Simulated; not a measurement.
**Ni₃Pb₂Se₂: reading a single point**

```
Ni Se Pb
1.0
     2.82130    4.88663    0.00000
    -2.82130    4.88663    0.00000
     0.00000   -3.25776    4.78396
Ni Se Pb
3 2 2
Direct
  0.00000 0.00000 0.50000
  0.50000 0.00000 0.50000
  0.00000 0.50000 0.50000
  0.28090 0.28090 0.84270
  0.71910 0.71910 0.15730
  0.50000 0.50000 0.50000
  0.00000 0.00000 0.00000
```

Method: PBE, collinear spin; PAW, plane waves to 420 eV, 5×5×5 Γ-centred mesh, fermi-dirac occupations (width 0.0682 eV), atoms fixed.

The state carries no moments; the state need not be the lowest.

Electronic structure: It is a metal, with about 3.9 states/eV a cell as the mean within 0.25 eV of the Fermi level, mostly Ni d (66 %) and Se p (15 %).
Formation energy: -0.23 eV an atom against the elements' usual phases (free molecules for gases, crystals otherwise, with no correction for O₂ or N₂), so it is bound against them; other compounds may still compete. Relaxing would lower it.
Charges: Bader charges in e: Ni +0.03, Pb +0.50 to +0.56, Se -0.58. In the mean Pb gives up most and Se takes most.
Forces: The largest is on Se4 (and as large on other atoms): 0.18 eV/Å, components (0.00, 0.00, -0.18). It makes 45° with the line to a nearest neighbour, Ni1 at 2.31 Å, pointing towards it.

Origin: a database entry at a rescaled volume.

Timing: the run behind this (7 atoms in its input) took 2 min of wall time on one thread (processor not recorded). The program was a development build.
